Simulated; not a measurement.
## What TiB must beat in the Ti–B system

Method: DFT PBE+D3(BJ), scalar-relativistic, plane waves, PAW. All cells share a 420 eV cutoff and Γ-centred k meshes spaced at most about 0.3 Å⁻¹ (about 0.25 or finer for metals, 2π included). No spin polarisation.

Energies over the elements count from the elements' standard structures at the same level, with no fitted energy shifts.

All energies are static (0 K, no zero-point motion). For metals, differences of a few meV/atom aren't resolved.

The table holds the lowest structure computed at each composition within 0.1 eV/atom of the hull, and the phase in question; other known phases may be missing.

| phase | form | source | x(B) | ΔE_f (eV/atom) |
| --- | --- | --- | --- | --- |
| Ti | element | - | 0.0000 | -0.014 |
| TiB | FeB type, Pnma | Materials Project, matches COD | 0.5000 | ? |
| Ti3B4 | Immm | Materials Project | 0.5714 | -1.013 |
| TiB2 | AlB2 type, P6/mmm | Materials Project, matches COD | 0.6667 | -1.148 |
| B | element | - | 1.0000 | 0.000 |

The lowest database cell of Ti (-0.014) lies slightly below the reference, hence the non-zero entry.

Q: Below what formation energy would TiB be stable against the other rows?

A: The lowest mixture at x = 0.5000 joins Ti (x = 0.0000) and Ti3B4 (x = 0.5714). The lever rule gives a share t = (0.5000 − 0.0000)/(0.5714 − 0.0000) = 0.875 of the atoms in Ti3B4, so the tie line stands at -0.014 + 0.875 × (-1.013 − (-0.014)) = -0.888 eV/atom.

Q: Does it get there?

A: The cell (FeB type, Pnma; a = 6.043 Å, b = 3.020 Å, c = 4.510 Å) has -0.904 eV/atom, 16 meV/atom below the line. So it is stable against the phases computed.
